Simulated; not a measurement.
TaN: pressure against volume scale

All results are calculated. Periodic Kohn-Sham DFT of a crystal at fixed atoms, scaled to volume_scale times the given cell; pressure positive in compression, energy less spherical unpolarised free atoms, largest_vzz the field gradient of largest size among the nuclei.

The cell before it is scaled or strained (space group P6_3mc, No. 186):
```
TaN
1.0
      3.0500     0.0000     0.0000
     -1.5250     2.6414     0.0000
      0.0000     0.0000     4.9400
Ta N
2 2
Direct
  0.33333 0.66667 0.00000
  0.66667 0.33333 0.50000
  0.33333 0.66667 0.38500
  0.66667 0.33333 0.88500
```

Settings of every row: method all-electron PAW; functional PBEsol; relativity scalar; k mesh 9x9x5; filling fermi-dirac; smearing width 0.01 eV; nucleus gaussian.

Atom start moment: 0 on all atoms.

Limits: all rows lie far from zero pressure; cell far from its zero-pressure volume; field gradient without spin-orbit coupling on heavy atoms; no gap: field gradients move with the k mesh; no spin-orbit coupling on heavy atoms.

```csv
row,volume scale,V (Å³/atom),pressure (GPa),largest V_zz (1e21 V/m^2)
1,0.94,9.353,171.171,12.409
2,0.96,9.552,154.001,12.197
3,0.98,9.751,138.222,11.976
4,0.99,9.85,130.82,11.871
5,1,9.949,123.723,11.775
6,1.01,10.049,116.916,11.686
7,1.02,10.148,110.388,11.604
8,1.04,10.347,?,?
9,1.06,10.546,86.826,11.273
```

Question: what pressure should row 8 give?

Worked fit of pressure. Take u = (V_r/V)^(2/3) − 1 with V_r = 9.8995 Å³ an atom, which is twice the finite (Eulerian) strain; such expansions in the strain, on which the Birch-Murnaghan equation of state is built, carry the rest volume and the bulk modulus. The shown rows have u = 0.03858, 0.02411, 0.01013, 0.00335, -0.00332, -0.00994, -0.01639, -0.0413. Least squares give pressure = 127.249 + 1061.36 × u + 1999.82 × u² GPa; a straight line predicts inner rows, each left out in turn, worse (root mean square 0.96 against 0.019 GPa). The rows lie off it by -0.002, 0.000, 0.016, -0.007, -0.024, 0.019, -0.003, 0.000 (root mean square 0.013 GPa). The withheld row has u = -0.02904, so the fit gives 127.249 + 1061.36 × (-0.02904) + 1999.82 × (-0.02904)² = 98.114 GPa.

The calculation gave 98.118 GPa. The fit lies 0.004 GPa (0.0047 % of the column's range) below it; its largest miss of a shown row is 0.024 GPa.

The other values of row 8: largest V_zz 11.445 1e21 V/m^2.

Run times: 9 timed runs behind this (inputs of 4 atoms) needed 21 s to 1.7 min of wall time each (median 22 s), on one thread of Intel Xeon 6975P-C (Granite Rapids) or Intel Xeon Platinum 8375C (Ice Lake). Launch command: `dft run input.yaml --threads 1 --pin off --max-ram 6144MiB --backend cpu --events-out ev --progress --plain --runs-dir out`. The hosts were shared, and the program was a development build.
